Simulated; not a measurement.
Wanted: the native input for a run.

* Task: single point
* Functional: PBEsol
* Potentials or basis: built-in PAW
* Cutoff: 420 eV (not typed: the program's choice for these potentials)
* k mesh: 10 × 10 × 10
* Occupations: fermi-dirac, width 0.05 eV
* Spin: no spin polarisation

The system is MnO.

```
Mn O
1.0
     0.00000    2.22391    2.22391
     2.22391    0.00000    2.22391
     2.22391    2.22391    0.00000
Mn O
1 1
Direct
  0.00000 0.00000 0.00000
  0.50000 0.50000 0.50000
```

The cell is a database's computed one.

One way to write it, as run:

input.yaml

```yaml
crystal:
  lattice:
    - [0.0, 2.2239077028, 2.2239077028]
    - [2.2239077028, 0.0, 2.2239077028]
    - [2.2239077028, 2.2239077028, 0.0]
  atoms:
    - { symbol: Mn, position: [0.0, 0.0, 0.0] }
    - { symbol: O, position: [0.5, 0.5, 0.5] }
hamiltonian:
  xc: pbesol
  pseudopotentials: { kind: paw }
kpoints:
  mp_grid: { grid: [10, 10, 10] }
scf:
  occupations: { method: fermi_dirac, width: 0.05 }
output:
  forces: true
  stress: true
  eigenvalues: true
```

Potentials or basis: built-in PAW.

The run is started by

```sh
$ dft run input.yaml --threads 2 --pin off --max-ram 5632MiB --backend cpu --events-out ev --progress --plain --runs-dir out
```

It gave:

```json
{
  "Pressure": "-41.3 GPa",
  "Band gap on the k mesh": "none (metal or under the smearing width)"
}
```

Caveat: the pressure on the cell as given is tens of GPa; the pressure holds a Pulay correction of +0.6 GPa for the finite cutoff; an odd number of electrons without spin polarisation forces a metal; a magnetic or distorted state may lie lower; the run has no spin polarisation; semilocal functionals often make such compounds metallic where correlation or magnetic order opens a gap, which also shifts bond lengths; the PAW data sets come from PBE, with cores solved anew for the run's functional, which leaves a small shift of forces and pressure.

Run time: 0.66 s on 2 threads of Arm Neoverse V2, with other jobs on the host, peak memory 0.28 GiB.
